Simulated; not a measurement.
# SnP (Fm-3m): notebook, part 2 of 2

### Step 3. Electric field gradients, PBEsol

Contents of input.yaml:

```yaml
crystal:
  lattice: { a: 5.55867269, b: 5.55867269, c: 5.55867269, alpha: 90.0, beta: 90.0, gamma: 90.0 }
  space_group: 225
  reduce_to_primitive: true
  atoms:
    - { symbol: Sn, wyckoff: "4b", position: [0.5, 0.0, 0.0] }
    - { symbol: P, wyckoff: "4a", position: [0.0, 0.0, 0.0] }
hamiltonian:
  xc: pbesol
  pseudopotentials: { kind: paw, level: accurate }
kpoints:
  mp_grid: { grid: [8, 8, 8] }
scf:
  occupations: { method: fermi_dirac, width: 0.15 }
output:
  forces: true
  stress: true
  eigenvalues: true
  efg: {}
  write_density: true
  write_potential: true
  elf: true
  volumetric_format: npy
```

Potentials or basis: built-in PAW earlier set.

The run is started by

```bash
dft run input.yaml --threads 1 --pin off --max-ram 2560MiB --backend cpu --events-out ev --progress --plain --runs-dir out
```

Standard output:

```text
Warning: P: the frozen core of the record relaxes in the run; the density that this induces, of no net charge, counts in the energy, the forces and the stress and is in none of the fields that output.write_density writes, but for the moments of the core's response to a field; where the core is relaxed in the converged state, core_induced_density.tsv beside their files holds, by atom and radius, the spherical part of it alone, to first order, the core's and, with some records, what their partial waves miss of the valence's (output.write_density, Limitations, says what it leaves out); compare the fields only with those of runs on the same records
Warning: RAYON_NUM_THREADS=1 ignored (pool sized by the plan → 1); use --threads N
crystal.space_group: 225 is read as Fm-3m: the typed cell holds Sn4P4 (Sn 4b, P 4a). Least distances (Å): Sn–Sn 3.931, Sn–P 2.779, P–P 3.931
crystal.space_group generates its sites in this order, which a site index counts, at these fractional coordinates of the primitive cell where crystal.reduce_to_primitive is true, and else of the cell that is read (crystal.supercell repeats the list replica by replica, and crystal.defects acts on that): 0: Sn [0.500000, 0.500000, 0.500000]; 1: P [0.000000, 0.000000, 0.000000];
Sn: output.efg is read without spin–orbit coupling, which moves field gradients at and beside such atoms by some per cent and up to a factor of two; PAW files take it under magnetization.noncollinear and magnetization.spin_orbit
Engine: dft, x86_64-unknown-linux-gnu
Pseudopotentials: kind: paw, level: accurate
Pseudopotential: Sn, paw, valence charge 22, recommended cutoff 770 eV (high), Sn.paw
Pseudopotential: P, paw, valence charge 5, recommended cutoff 510 eV (normal), P.paw#accurate
Functional definition: PBEsol
  exchange = pbesol_x
  correlation = pbesol_c
Crystal: 2 atoms, lattice volume = 42.939 Å³
Basis set: ecut = 770 eV, 2085 PW (Γ), exchange–correlation on 72×72×72 points (8 copies of the dense FFT grid, shifted against one another)
Bands: 18, of which v1, the nominal top of the filled ones, is band 14 counted from 1 (13 counted from 0)
Symmetry: 48 space group operations
Space group: Fm-3m (ITA 225), of the structure as read, at distance tolerance 3.5e-5 Å
k-points: 29 of 512
Non-local potential: Sn, projectors of the file, l = 0: 3, l = 1: 3, l = 2: 3, l = 3: 2
Non-local potential: P, projectors of the file, l = 0: 3, l = 1: 3, l = 2: 2, l = 3: 1
PAW form: soft (Blöchl's): semilocal exchange-correlation on the pseudo side does not see the compensation charge
PAW frozen core: Sn, regenerated for the run's functional, and the local potential with it (the file was generated under x = pbe(κ = 0.804, μ = 0.2195149727645171), c = pbe(β = 0.06672455060314922))
PAW frozen core: P, regenerated for the run's functional, and the local potential with it (the file was generated under x = pbe(κ = 0.804, μ = 0.2195149727645171), c = pbe(β = 0.06672455060314922))
PAW one-centre angular grid: Sn, 590 points (default); XC on 64 Gauss nodes
PAW one-centre angular grid: P, 194 points (default); XC on 64 Gauss nodes
Initial density: superposition of atomic densities (chi_scale 0.1, normalization cell, long waves kept (reshape's long-wave potential 0.00 eV rms))
Initial wavefunctions: pseudopotential atomic-orbital guess
Functional: x = pbesol(κ = 0.804, μ = 0.12345679012345678), c = pbesol(β = 0.046)
SCF iter   1: F=—  HF=-10391.045790 eV  |F-HF|=—  |Δ(HF+E_count)|=         —  Δρ=2.37e-2  dr2=3.66e-1  ethr=3.10e-3  ⟨swp⟩=5.4  Hψ=2498  notcnv=0
preconditioner: auto → Kerker (q_TF=auto, 2.525 Å⁻¹)  [metal: Δε(μ)=0.157 eV  Ē_g=18.033 eV  σ=0.150 eV  W_gap=0.25  n_scr=14 (ndim 8)  ℏωp=24.7 eV  f_vac=0.000  D(μ)=0.89/eV (n_scr^D=0)]
SCF iter   2: F=—  HF=-10390.978012 eV  |F-HF|=—  |Δ(HF+E_count)|=   6.78e-2  Δρ=1.43e-2  dr2=1.22e-1  ethr=1.36e-3  ⟨swp⟩=2.0  Hψ=808  notcnv=0
SCF iter   3: F=—  HF=-10390.950466 eV  |F-HF|=—  |Δ(HF+E_count)|=   2.75e-2  Δρ=2.58e-3  dr2=2.42e-3  ethr=4.50e-4  ⟨swp⟩=2.0  Hψ=720  notcnv=0
SCF iter   4: F=—  HF=-10390.951018 eV  |F-HF|=—  |Δ(HF+E_count)|=   5.52e-4  Δρ=8.29e-4  dr2=2.47e-4  ethr=8.98e-6  ⟨swp⟩=2.1  Hψ=757  notcnv=0
SCF iter   5: F=—  HF=-10390.951063 eV  |F-HF|=—  |Δ(HF+E_count)|=   4.43e-5  Δρ=2.42e-4  dr2=2.96e-5  ethr=9.16e-7  ⟨swp⟩=2.2  Hψ=859  notcnv=0
SCF iter   6: F=—  HF=-10390.951076 eV  |F-HF|=—  |Δ(HF+E_count)|=   1.38e-5  Δρ=5.59e-5  dr2=1.41e-6  ethr=1.10e-7  ⟨swp⟩=2.3  Hψ=722  notcnv=0
SCF iter   7: F=-10390.951076 eV  HF=-10390.951076 eV  |F-HF|=8.47e-9  |Δ(HF+E_count)|=   6.82e-8  Δρ=9.09e-6  dr2=2.59e-8  ethr=3.70e-10  ⟨swp⟩=6.8  Hψ=3447  notcnv=0
SCF 1 converged in 7 iterations: F = -10390.951076 eV  dr2 = 2.59e-8
SCF converged after 7 iterations
Free energy (F): -10390.951076 eV
Harris-Foulkes:  -10390.951076 eV  (|F-HF|=8.47e-9)
Internal energy: -10390.887901 eV  (E = F + TS)
E sigma→0 (E₀):  -10390.919489 eV
Entropy (-TS):   -0.063176 eV (-31.588 meV/atom)
Fermi energy:    11.471243 eV
--- Per-component energies (eV) ---
  E_band       = -722.248989
  E_kinetic    = 878.185486
  E_local      = -5322.285944  (includes V_loc(G=0)·N_el)
  E_nonlocal   = 290.483403
  E_hartree    = 2206.764592
  E_xc         = -333.742935
  E_vxc        = -349.109416  (∫ρ·V_xc dr)
  E_paw        = -4777.496470  (= ΣΔE_a, less E_core_relax)
  E_vpaw       = -633.040446  (= ΣTr[D̂ρ^β], less what the cores' own moments, if any, meet on the grid)
  E_core_relax = -0.000160  (the energy of the cores' relaxation)
  E_aug_tail   = -0.000025  (compensation charges beyond the density's cutoff)
  E_ewald      = -3333.220767
  E_core_change = 0.424920  (= ΣΔE_core)
  E_smearing   = -0.063176  (= −TS)
  E_closure    = -0.000000  (closes the sum)
  Σ components = -10390.951076   (vs F -10390.951076, Δ=0.00e0)
--- Forces (eV/Å), atoms counted from 1 ---
  atom   1  Sn    -0.00000000     0.00000000     0.00000000
  atom   2  P     -0.00000000     0.00000000    -0.00000000
  max |Σ_I F_I| component: 2.59e-29 eV/Å
--- Stress (GPa, compression-positive) ---
       -1.783028       0.000000      -0.000000
        0.000000      -1.783028      -0.000000
        0.000000      -0.000000      -1.783028
  P = ⅓ Tr σ = -1.7830 GPa (-17.830 kbar)
--- PAW observables at the nuclei: V_zz in 10²¹ V/m², potentials from the cell's mean, atoms counted from 1 ---
  atom   1  Sn V_zz =    +0.000000   η = 0.0000   by run symmetry: forbidden
            electrostatic potential = -8178.100694 V   contact ρ = none
  atom   2  P  V_zz =    +0.000000   η = 0.0000   by run symmetry: forbidden
            electrostatic potential = -1497.657951 V   contact ρ = none
--- Band table (eV; the first three rows and the last of 29) ---
  k-point 0: bands = ["-117.8077", "-73.6315", "-73.6315", "-73.6315", "-9.9834", "-9.9834", "-9.9746", "-9.9746", "-9.9746", "-1.6805", "9.6979", "10.2194", "10.2194", "10.2194", "17.1991", "17.1991", "17.1991", "17.4573"]
  k-point 1: bands = ["-117.8077", "-73.6315", "-73.6315", "-73.6315", "-9.9852", "-9.9852", "-9.9739", "-9.9705", "-9.9705", "-1.4755", "7.9135", "10.2371", "10.2371", "11.6063", "16.0739", "16.1031", "16.1031", "17.7023"]
  k-point 2: bands = ["-117.8077", "-73.6316", "-73.6315", "-73.6315", "-9.9913", "-9.9913", "-9.9723", "-9.9589", "-9.9589", "-0.8723", "5.8129", "10.3254", "10.3254", "12.4363", "14.5084", "14.5084", "15.0544", "18.2308"]
  k-point 28: bands = ["-117.8077", "-73.6316", "-73.6316", "-73.6316", "-10.0233", "-9.9792", "-9.9618", "-9.9618", "-9.9290", "1.7274", "4.3817", "6.4047", "6.4047", "12.2996", "13.9146", "17.1085", "17.1085", "20.6858"]
```

rho_z.tsv:

```text
# z_ang	rho[e/angstrom^3]
# format = dft-planar-average/11
# lattice	0.000000000	2.779336345	2.779336345
# lattice	2.779336345	0.000000000	2.779336345
# lattice	2.779336345	2.779336345	0.000000000
# sites	2
# site	50	2.779336345	2.779336345	2.779336345
# site	15	0.000000000	0.000000000	0.000000000
0.000000	2.459800e-1
0.109183	2.472612e-1
0.218365	2.508860e-1
0.327548	2.561058e-1
0.436731	2.616648e-1
0.545913	2.662831e-1
[... 28 lines left out ...]
3.712210	2.508860e-1
3.821393	2.472612e-1
```

Run time: 2.6 s. Hardware: 1 thread of INTEL XEON PLATINUM 8581C at 2.30GHz (Emerald Rapids), shared host; peak memory 0.44 GiB.

Results:

| Item | Value |
| --- | --- |
| Free energy | -10390.9511 eV |
| Pressure | -1.8 GPa |
| Band gap on the k mesh | none (metal or under the smearing width) |

Caveat: the PAW data sets come from PBE, with cores solved anew for the run's functional, which leaves a small shift of forces and pressure.

### Step 4. Electric field gradients, PBEsol

Contents of input.yaml:

```yaml
crystal:
  lattice:
    - [0.0, 2.7793363473, 2.7793363473]
    - [2.7793363473, 0.0, 2.7793363473]
    - [2.7793363473, 2.7793363473, 0.0]
  atoms:
    - { symbol: Sn, position: [0.5, 0.5, 0.5] }
    - { symbol: P, position: [0.0, 0.0, 0.0] }
hamiltonian:
  xc: pbesol
  pseudopotentials: { kind: paw, level: accurate }
kpoints:
  mp_grid: { grid: [8, 8, 8] }
scf:
  occupations: { method: fermi_dirac, width: 0.15 }
output:
  forces: true
  stress: true
  eigenvalues: true
  efg: {}
  write_density: true
  write_potential: true
  elf: true
  volumetric_format: npy
```

Potentials or basis: built-in PAW earlier set.

The run is started by

```bash
dft run input.yaml --threads 1 --pin off --max-ram 2560MiB --backend cpu --events-out ev --progress --plain --runs-dir out
```

Standard output:

```text
Warning: P: the frozen core of the record relaxes in the run; the density that this induces, of no net charge, counts in the energy, the forces and the stress and is in none of the fields that output.write_density writes, but for the moments of the core's response to a field; where the core is relaxed in the converged state, core_induced_density.tsv beside their files holds, by atom and radius, the spherical part of it alone, to first order, the core's and, with some records, what their partial waves miss of the valence's (output.write_density, Limitations, says what it leaves out); compare the fields only with those of runs on the same records
Warning: RAYON_NUM_THREADS=1 ignored (pool sized by the plan → 1); use --threads N
Sn: output.efg is read without spin–orbit coupling, which moves field gradients at and beside such atoms by some per cent and up to a factor of two; PAW files take it under magnetization.noncollinear and magnetization.spin_orbit
Engine: dft, x86_64-unknown-linux-gnu
Pseudopotentials: kind: paw, level: accurate
Pseudopotential: Sn, paw, valence charge 22, recommended cutoff 770 eV (high), Sn.paw
Pseudopotential: P, paw, valence charge 5, recommended cutoff 510 eV (normal), P.paw#accurate
Functional definition: PBEsol
  exchange = pbesol_x
  correlation = pbesol_c
Crystal: 2 atoms, lattice volume = 42.939 Å³
Basis set: ecut = 770 eV, 2085 PW (Γ), exchange–correlation on 72×72×72 points (8 copies of the dense FFT grid, shifted against one another)
Bands: 18, of which v1, the nominal top of the filled ones, is band 14 counted from 1 (13 counted from 0)
Symmetry: 48 space group operations
Space group: Fm-3m (ITA 225), of the structure as read, at distance tolerance 3.5e-5 Å
k-points: 29 of 512
Non-local potential: Sn, projectors of the file, l = 0: 3, l = 1: 3, l = 2: 3, l = 3: 2
[... 36 lines left out ...]
  E_core_relax = -0.000160  (the energy of the cores' relaxation)
  E_aug_tail   = -0.000025  (compensation charges beyond the density's cutoff)
  E_ewald      = -3333.220765
  E_core_change = 0.424920  (= ΣΔE_core)
  E_smearing   = -0.063176  (= −TS)
  E_closure    = 0.000000  (closes the sum)
  Σ components = -10390.951076   (vs F -10390.951076, Δ=0.00e0)
--- Forces (eV/Å), atoms counted from 1 ---
  atom   1  Sn     0.00000000     0.00000000     0.00000000
  atom   2  P     -0.00000000     0.00000000    -0.00000000
  max |Σ_I F_I| component: 1.33e-28 eV/Å
--- Stress (GPa, compression-positive) ---
       -1.783028       0.000000      -0.000000
        0.000000      -1.783028       0.000000
       -0.000000      -0.000000      -1.783028
  P = ⅓ Tr σ = -1.7830 GPa (-17.830 kbar)
--- PAW observables at the nuclei: V_zz in 10²¹ V/m², potentials from the cell's mean, atoms counted from 1 ---
  atom   1  Sn V_zz =    +0.000000   η = 0.0000   by run symmetry: forbidden
            electrostatic potential = -8178.100694 V   contact ρ = none
  atom   2  P  V_zz =    +0.000000   η = 0.0000   by run symmetry: forbidden
            electrostatic potential = -1497.657951 V   contact ρ = none
--- Band table (eV; the first three rows and the last of 29) ---
  k-point 0: bands = ["-117.8077", "-73.6315", "-73.6315", "-73.6315", "-9.9834", "-9.9834", "-9.9746", "-9.9746", "-9.9746", "-1.6805", "9.6979", "10.2194", "10.2194", "10.2194", "17.1991", "17.1991", "17.1991", "17.4573"]
  k-point 1: bands = ["-117.8077", "-73.6315", "-73.6315", "-73.6315", "-9.9852", "-9.9852", "-9.9739", "-9.9705", "-9.9705", "-1.4755", "7.9135", "10.2371", "10.2371", "11.6063", "16.0739", "16.1031", "16.1031", "17.7023"]
  k-point 2: bands = ["-117.8077", "-73.6316", "-73.6315", "-73.6315", "-9.9913", "-9.9913", "-9.9723", "-9.9589", "-9.9589", "-0.8723", "5.8129", "10.3254", "10.3254", "12.4363", "14.5084", "14.5084", "15.0544", "18.2308"]
  k-point 28: bands = ["-117.8077", "-73.6316", "-73.6316", "-73.6316", "-10.0233", "-9.9792", "-9.9618", "-9.9618", "-9.9290", "1.7274", "4.3817", "6.4047", "6.4047", "12.2996", "13.9146", "17.1085", "17.1085", "20.6858"]
```

rho_z.tsv:

```text
# z_ang	rho[e/angstrom^3]
# format = dft-planar-average/11
# lattice	0.000000000	2.779336347	2.779336347
# lattice	2.779336347	0.000000000	2.779336347
# lattice	2.779336347	2.779336347	0.000000000
# sites	2
# site	50	2.779336347	2.779336347	2.779336347
# site	15	0.000000000	0.000000000	0.000000000
0.000000	2.459800e-1
0.109183	2.472612e-1
0.218365	2.508860e-1
0.327548	2.561058e-1
0.436731	2.616648e-1
0.545913	2.662831e-1
[... 28 lines left out ...]
3.712210	2.508860e-1
3.821393	2.472612e-1
```

It took 2.5 s on 1 thread of INTEL XEON PLATINUM 8581C at 2.30GHz (Emerald Rapids), shared host; peak memory 0.44 GiB.

What came out:

```yaml
Free_energy: -10390.9511 eV
Pressure: -1.8 GPa
Band_gap_on_the_k_mesh: none (metal or under the smearing width)
```

Levels at points of the mesh, in eV from the Fermi level:
```
             k point  band 9  band 10  band 11  band 12  band 13  band 14  band 15  band 16  band 17  band 18
  (0.00, 0.00, 0.00)  -21.45   -13.15    -1.77    -1.25    -1.25    -1.25     5.73     5.73     5.73     5.99
 (0.00, 0.00, -0.50)  -21.41   -10.68    -8.64    -0.82    -0.82     1.06     1.36     1.36     2.76     9.85
(0.00, -0.50, -0.50)  -21.40   -10.04    -6.10    -5.24    -3.47    -3.47     2.47     7.78     7.78     8.81
```

Caveat: the PAW data sets come from PBE, with cores solved anew for the run's functional, which leaves a small shift of forces and pressure.
